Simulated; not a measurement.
A crystal relaxed with r2SCAN has space group Fm-3m (No. 225) and a = 6.701 Å.

```csv
atom,site,x,y,z
Xx,8c,0.2500,0.2500,0.7500
Xx,4b,0.5000,0.0000,0.0000
Bi,4a,0.0000,0.0000,0.0000
```

The r2SCAN gap is indirect, 0.76 eV (K–Γ (0.80 of the way from K) to X), below the direct gap of 1.57 eV at Γ. With HSE06 the valence top lies at K–Γ (0.80 of the way from K) and the conduction bottom at X, 0.81 eV higher; the smallest vertical gap, at Γ, is 1.58 eV. Meshes: r2SCAN 6×6×6, HSE06 4×4×4. r2SCAN's ε∞ is 10.7 in all directions.

**Question.** Which element is Xx?
A. Cs
B. Rb
C. Li
D. H

**Answer.** C. Xx is Li: Li3Bi (Fm-3m) from a database of computed structures. Li has 4 Li at 2.90 Å and 4 Bi at 2.90 Å; Li has 8 Li at 2.90 Å and 6 Bi at 3.35 Å; Bi has 14 Li at 2.90–3.35 Å.

Spin-unpolarised throughout; all numbers are computed.

Spin-orbit coupling is left out; in compounds of Pb, Bi, Tl or Hg it can lower a gap by up to about 1 eV, split its edges or invert the bands.

Where an edge lies off the special points, it is a point of the mesh or the k point where a search put PBE's edge or least direct gap, reused for the other functionals, whose own edges may lie a little apart.

The meshes of the hybrids are coarse, so their gaps aren't converged to the digits shown.

Time and hardware: 8 timed runs behind this (inputs of 4 atoms) took 1.2 to 80 s of wall time each (median 4.8 s), on 2 threads of Arm Neoverse V1. For example: PBE band structure, 1.9 s; PBE relaxation, 2.8 s; r2SCAN single point, 3.1 s; r2SCAN relaxation, 6.6 s; HSE06 single point, 42 s. This isn't a like-for-like benchmark. The hosts were shared, so the times are rough. The program was a development build.
